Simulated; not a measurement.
Fe: equation of state with PBEsol

Crystal: Fe.

```
Fe
1.0
    -1.44300    1.44300    1.44300
     1.44300   -1.44300    1.44300
     1.44300    1.44300   -1.44300
Fe
1
Direct
  0.00000 0.00000 0.00000
```

```json
{
 "Program": "unnamed code",
 "Task": "equation of state",
 "Functional": "PBEsol",
 "Potentials or basis": "PseudoDojo PBEsol stringent",
 "Cutoff": "1605 eV",
 "Density cutoff": "6422 eV",
 "k mesh": "13 × 13 × 13",
 "Occupations": "fermi-dirac, width 0.05 eV",
 "Spin": "collinear spin, ferromagnetic start",
 "Starting moments": "[3.0] μB"
}
```

```
Equilibrium volume : 10.86 Å³/atom (rough: see the caveat)
Bulk modulus       : 275 GPa (rough)
```

Energy against volume, from the lowest point:
```csv
volume (Å³/atom),energy (meV/atom)
11.298,0.00
11.538,16.43
11.778,37.24
12.019,61.32
12.259,88.12
12.499,116.34
12.740,145.25
```

All runs of the series together: 49 s on 2 threads of Arm Neoverse V1, on a shared host.

Caveat: the fit is doubtful: noisy points or a state that changes with volume; the minimum lies near or beyond the end of the volumes run.
